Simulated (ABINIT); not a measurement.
GaAs:

```
As Ga
1.0
     3.99359    0.00000    0.00000
    -1.99680    3.45855    0.00000
     0.00000    0.00000    6.58611
As Ga
2 2
Direct
  0.66667 0.33333 0.87402
  0.33333 0.66667 0.37402
  0.66667 0.33333 0.49998
  0.33333 0.66667 0.99998
```

Measurements of this composition are mostly on another form, of space group No. 216.

Base run:

* Program: ABINIT 10.8.3 (patched build)
* Functional: PBE
* Potentials or basis: SPMS NC PBE v1.0
* Cutoff: 816 eV
* k mesh: 6 × 6 × 3
* Occupations: fermi-dirac, width 0.05 eV
* Spin: no spin polarisation

Its results: band gap on the k mesh 0.47 eV, direct; largest force 0.019 eV/Å.

The run is repeated on the same cell with these changes: functional from PBE to LDA; potentials or basis from SPMS NC PBE v1.0 to PseudoDojo NC SR LDA v0.4.1 standard; cutoff from 816 eV to 980 eV. What comes out?

Band gap on the k mesh 0.23 eV, direct; largest force 0.004 eV/Å.

Wall-clock times with 4 atoms in the input: PBE single point, 2.5 min on one thread of Intel Xeon at 2.7 GHz; LDA single point, 4.3 min on one thread of Arm Neoverse N1. The times give a sense of scale, and aren't a controlled comparison. The hosts were shared with other jobs, which can slow a run.
